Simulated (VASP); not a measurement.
# HfMo2 under changes of volume

One of the cells (17.243 Å³/atom); the others are scaled copies at fixed shape and fractional positions:

```
CELL_PARAMETERS angstrom
0.00000 2.38933 6.73670
1.60690 0.00000 6.73670
1.60690 2.38933 0.00000
ATOMIC_POSITIONS crystal
Hf 0.00000 0.00000 0.00000
Mo 0.67449 0.67449 0.32551
Mo 0.32551 0.32551 0.67449
```

The cell comes from a database or a generator and needn't be the stable form of this composition.

- Program: VASP 6.6.1
- Functional: PBE
- Potentials or basis: VASP PAW PBE potentials, release 64 (Hf_pv, Mo_sv)
- Cutoff: 520 eV
- k mesh: 10 × 10 × 10
- Occupations: fermi-dirac, width 0.05 eV
- Spin: no spin polarisation

```tsv
volume (Å³/atom)	energy over the lowest point (meV/atom)	pressure (GPa)	largest force (eV/Å)
16.539	?	?	?
16.891	12.06	7.6	0.266
17.243	0.00	3.3	0.142
17.947	2.26	-4.2	0.076
18.299	14.98	-7.5	0.171
```

Task: What does the run at 16.539 Å³/atom give?

Result: Energy over the lowest point 34.13 meV/atom; pressure 12.4 GPa; largest force 0.399 eV/Å.

Worked out: A Birch-Murnaghan fit of order 2 (a polynomial in V^(-2/3)) to the other rows has its minimum at 17.54 Å³/atom with B0 = V·E''(V) = 189 GPa at fixed shape and positions, which overstates the stiffness. It gives 34.21 meV/atom at 16.539 Å³/atom, against the run's 34.13, and -dE/dV = 12.5 GPa, against 12.4.

Energies are extrapolated to zero smearing.

Cost: 5 timed runs behind this (PBE equation of state; inputs of 3 atoms) needed 7 to 11 min of wall time each (median 7.9 min), on one MPI rank of Intel Xeon Platinum 8259CL (Skylake/Cascade Lake). Launch command: `mpirun -np 1 vasp_std > vasp.out`. The hosts were shared, so the times are rough.
